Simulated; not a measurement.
A 4-atom cell of RbScS2 from a published structure (r2SCAN geometry), in the program:

```
CELL_PARAMETERS angstrom
1.92548 1.11167 7.58413
-1.92548 1.11167 7.58413
0.00000 -2.22335 7.58413
ATOMIC_POSITIONS crystal
Rb 0.00000 0.00000 0.00000
Sc 0.50000 0.50000 0.50000
S 0.22778 0.22778 0.22778
S 0.77222 0.77222 0.77222
```

G0W0@PBE with 534 empty bands, a screening cutoff of 180 eV and a 4×4×4 mesh (PAW, contour deformation) gives 3.329 eV over the mesh points, from a PBE gap of 1.750 eV; it sums over 550 bands with 539 plane waves in the screening and a wave cutoff of 420 eV. G0W0 values are finite-basis, finite-mesh values. Spin-unpolarised calculation; the starting structure is a published one, and the numbers are computed.

**Question.** Estimate the gap with starting point r2SCAN.

**Answer.** 3.506 eV (+0.177 eV), from a Kohn-Sham gap of 2.121 eV.

**Question.** Estimate the gap with starting point PBE0.

**Answer.** 3.959 eV (+0.630 eV), from a Kohn-Sham gap of 3.510 eV.

The program warns that the k mesh is coarse for exact exchange in some of these runs, so their gaps aren't converged.

Cost: 3 timed runs behind this (inputs of 4 atoms) needed 21 to 68 s of wall time each, on one NVIDIA H100 GPU, with 2 threads of AMD EPYC 7R13 (Zen 3). The hosts were shared, and the program was a development build.
